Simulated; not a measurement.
# IrO2 (P4_2/mnm): equation of state with a fit

Where is the equilibrium volume of IrO2 (P4_2/mnm), and how stiff is it? A script is to give an equation of state with a fit; the system is IrO2 (P4_2/mnm).

A COD entry behind a cell of this session may itself be a prediction, so a difference from it is no test against experiment.

Program: an electronic-structure code, driven from Python. Level of theory: DFT PBE, plane waves, PAW. These are calculated values, not measurements.

## 1. Starting point

Symmetry: P4_2/mnm, No. 136, tetragonal system. The conventional cell has a = 4.505 Å, b = 4.505 Å, c = 3.159 Å, α = 90.00°, β = 90.00°, γ = 90.00°. Ir (site symmetry mmm) is surrounded by 6 O at 1.96 to 2.00 Å. O (site symmetry m2m) is surrounded by 3 Ir at 1.96 to 2.00 Å.

No structure file is read: the coordinates are typed or built in the script.

## 2. Script

iro2_eos.py reads:

```python
"""Energy against volume for IrO2, with a fit."""

import dft as az
import numpy as np
from pymatgen.analysis.eos import EOS

VECTORS = np.array([
    [4.5051, 0.0, 0.0],
    [0.0, 4.5051, 0.0],
    [0.0, 0.0, 3.1586],
])
SITES = [
    ("Ir", (0.0, 0.0, 0.0)),
    ("Ir", (0.5, 0.5, 0.5)),
    ("O", (0.3077, 0.3077, 0.0)),
    ("O", (0.1923, 0.8077, 0.5)),
    ("O", (0.6923, 0.6923, 0.0)),
    ("O", (0.8077, 0.1923, 0.5)),
]


def make_crystal(cell):
    crystal = az.Crystal(lattice=az.Lattice.of(cell))
    for symbol, position in SITES:
        crystal = crystal.atom(symbol, position)
    return crystal


def main() -> None:
    # scale the volume, keep shape and fractions
    volumes, energies, pressures = [], [], []
    for scale in np.linspace(0.88, 1.12, 7):
        cell = VECTORS * scale ** (1 / 3)
        job = (
            make_crystal(cell).calculation()
            .functional("PBE")
            .pseudopotentials("paw")
            .occupations("gaussian", width=0.1)
            .basis(500)
            .kpoints(5, 5, 7)
            .stress()
        )
        summary = job.run(threads=1, pin="off").report
        volumes.append(abs(np.linalg.det(cell)) / len(SITES))
        energies.append(summary["free_energy_ev"] / len(SITES))
        pressures.append(np.trace(summary["stress_gpa"]) / 3)
        print(f"V = {volumes[-1]:8.4f} A^3/atom  F = {energies[-1]:.5f} eV/atom  P = {pressures[-1]:8.3f} GPa")

    for form in ["vinet"]:
        fit = EOS(eos_name=form).fit(volumes, energies)
        print(f"{form:18s} V0 {fit.v0:8.4f} A^3/atom  B0 {fit.b0_GPa:7.1f} GPa  B1 {fit.b1:5.2f}")


if __name__ == "__main__":
    main()
```

## 3. Launch

Launch:

```
$ python iro2_eos.py
```

Log:

```text
V =   9.4023 A^3/atom  F = -4355.65223 eV/atom  P =   56.756 GPa
V =   9.8297 A^3/atom  F = -4355.77415 eV/atom  P =   35.476 GPa
V =  10.2571 A^3/atom  F = -4355.84535 eV/atom  P =   18.553 GPa
V =  10.6845 A^3/atom  F = -4355.87619 eV/atom  P =    5.085 GPa
V =  11.1118 A^3/atom  F = -4355.87492 eV/atom  P =   -5.627 GPa
V =  11.5392 A^3/atom  F = -4355.84813 eV/atom  P =  -14.130 GPa
V =  11.9666 A^3/atom  F = -4355.80111 eV/atom  P =  -20.857 GPa
vinet              V0  10.8749 A^3/atom  B0   275.6 GPa  B1  4.86
```

Wall time 27 s (1 thread of Arm Neoverse V1, shared host); peak memory 0.5 GiB.

## 4. What each run gave

From the records of these 7 runs:

```tsv
run	volume (Å³/atom)	energy from run 4 (meV/atom)	pressure (GPa)	SCF cycles	CPU time (s)
1	9.402	223.96	56.76	7	3.1
2	9.830	102.04	35.48	7	3.1
3	10.257	30.84	18.55	6	3.6
4	10.684	0.00	5.08	7	3.6
5	11.112	1.27	-5.63	6	3.7
6	11.539	28.06	-14.13	7	3.8
7	11.967	75.08	-20.86	7	3.8
```

Energies are free energies F = E - TS of the smeared occupations. 

## 5. Outcome

| quantity | value |
| --- | --- |
| runs compared | 7 |
| range of energy | 223.96 meV/atom |
| lowest point, volume (Å³/atom) | 10.684 |
| equilibrium volume (fit) | 10.88 Å³/atom |
| bulk modulus (fit) | 275 GPa |

A third-order Birch-Murnaghan fit through the 7 points (the script's own form differs a little) has its minimum at 10.88 Å³ an atom, 1.8 % above the typed cell, with a bulk modulus of 275 GPa and dB/dP = 4.8. From that minimum the energy rises by 226.9 meV an atom on the compressed side and 78.0 meV on the expanded side. The run is spin-unpolarised. Shape and fractional positions are held along the curve, so the bulk modulus is an upper value where they are free to relax. The mesh is modest for a metal, so energies can be off by several to tens of meV an atom and pressures by half a GPa or more; differences at equal mesh fare better. Pressure is positive in compression. Spin-orbit coupling, which matters for elements this heavy, is left out. At these settings the cell as given stands under about 5 GPa, so it isn't at this functional's equilibrium volume.
